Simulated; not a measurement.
## TaS2 under changes of volume

One of the cells (20.191 Å³/atom); the others are scaled copies at fixed shape and fractional positions:

```
Ta S
1.0
     3.33852    0.00000    0.00000
    -1.66926    2.89124    0.00000
     0.00000    0.00000   12.55107
Ta S
2 4
Direct
  0.00000 0.00000 0.75000
  0.00000 0.00000 0.25000
  0.33333 0.66667 0.37347
  0.66667 0.33333 0.87347
  0.66667 0.33333 0.62653
  0.33333 0.66667 0.12653
```

The cell is a database's computed one.

```yaml
Program: an electronic-structure code
Functional: BLYP
Potentials_or_basis: built-in PAW
Cutoff: "420 eV (not typed: the program's choice for these potentials)"
k_mesh: 9 × 9 × 3
Occupations: fermi-dirac, width 0.05 eV
Spin: no spin polarisation
```

```tsv
volume (Å³/atom)	energy over the lowest point (meV/atom)	pressure (GPa)	largest force (eV/Å)
18.980	110.96	16.7	1.559
19.384	?	?	?
19.788	44.75	9.9	0.834
20.191	23.69	6.9	0.511
20.595	9.65	4.3	0.211
20.999	1.96	1.9	0.068
21.403	0.00	-0.3	0.326
```

Task: What does the run at 19.384 Å³/atom give?

Result: Energy over the lowest point 73.56 meV/atom; pressure 13.1 GPa; largest force 1.183 eV/Å.

Worked out: A Birch-Murnaghan fit of order 3 (a polynomial in V^(-2/3)) to the other rows has its minimum at 21.34 Å³/atom with B0 = V·E''(V) = 111 GPa and B' = 4.2 at fixed shape and positions, which overstates the stiffness. It gives 73.56 meV/atom at 19.384 Å³/atom, against the run's 73.56, and -dE/dV = 13.1 GPa, against 13.1.

Energies are extrapolated to zero smearing.

Caveats: this functional lacks dispersion, which binds the layers, so the pressure and a relaxed spacing across them are unreliable; the PAW data sets come from PBE, with cores solved anew for the run's functional, which leaves a small shift of forces and pressure; forces of over 1 eV/Å show positions far from the minimum, so gaps and moduli don't describe the material at rest (some runs).

Time and hardware: 7 timed runs behind this (BLYP single point; inputs of 6 atoms) needed 2.7 to 3.6 s of wall time each (median 2.8 s), on 2 threads of Arm Neoverse V1. Launch command: `dft run input.yaml --threads 2 --pin off --max-ram 5120MiB --backend cpu --events-out ev --progress --plain --runs-dir out`. The hosts were shared, so the times are rough. The program was a development build.
